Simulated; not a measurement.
Crystal: SiO2.

```
Si O
1.0
     4.91497    0.00000    0.00000
    -2.45748    4.25649    0.00000
     0.00000    0.00000    5.43130
Si O
3 6
Direct
  0.46891 0.00000 0.33333
  0.00000 0.46891 0.66667
  0.53109 0.53109 0.00000
  0.85583 0.58661 0.88178
  0.73078 0.14417 0.54844
  0.41339 0.26922 0.21511
  0.14417 0.73078 0.45156
  0.58661 0.85583 0.11822
  0.26922 0.41339 0.78489
```

The cell comes from a database or a generator and needn't be the stable form of this composition.

```yaml
Program: an electronic-structure code
Task: relaxation of cell and atoms
Functional: PBE
Potentials_or_basis: built-in PAW
Cutoff: "420 eV (not typed: the program's choice for these potentials)"
k_mesh: 6 × 6 × 5
Occupations: fermi-dirac, width 0.05 eV
Spin: no spin polarisation
```

At the start: volume 12.63 Å³/atom.

Task: How do energy, volume and symmetry change on relaxing?

Result: It ends after 10 steps and the volume is 13.36 Å³/atom (+5.8 %); space group P3_121 (No. 152, to 0.05 Å).

The path:
```tsv
step	energy change (eV)	largest force (eV/Å)	volume (Å³)
1	0.0000	0.2847	113.63
2	-0.0344	0.1443	115.41
3	-0.0430	0.0467	117.40
4	-0.0429	0.0508	118.47
5	-0.0422	0.0216	118.96
6	-0.0424	0.0013	118.94
7	-0.0682	0.0011	118.94
8	-0.0662	0.0038	119.88
9	-0.0649	0.0014	120.25
10	-0.0699	0.0015	120.25
```

Final structure:
```
CELL_PARAMETERS angstrom
5.02025 0.00000 0.00000
-2.51013 4.34767 0.00000
0.00000 0.00000 5.50961
ATOMIC_POSITIONS crystal
Si 0.47651 0.00000 0.33333
Si 0.00000 0.47651 0.66667
Si 0.52349 0.52349 0.00000
O 0.84129 0.58553 0.87207
O 0.74424 0.15871 0.53874
O 0.41447 0.25576 0.20541
O 0.15871 0.74424 0.46126
O 0.58553 0.84129 0.12793
O 0.25576 0.41447 0.79459
```

Caveat: the plane-wave basis is chosen anew once the cell has moved, so the energies of steps on either side of that aren't comparable; the pressure holds a Pulay correction of +0.6 GPa for the finite cutoff.

A run of the PBE cell relaxation behind this (9 atoms in its input) needed 13 s (wall time) on 4 threads of Intel Xeon 6975P-C (Granite Rapids), with a peak memory of 0.52 GiB. Command: `dft run input.yaml --threads 4 --pin off --max-ram 11264MiB --backend cpu --events-out ev --progress --plain --runs-dir out`. The host was shared, and the program was a development build.
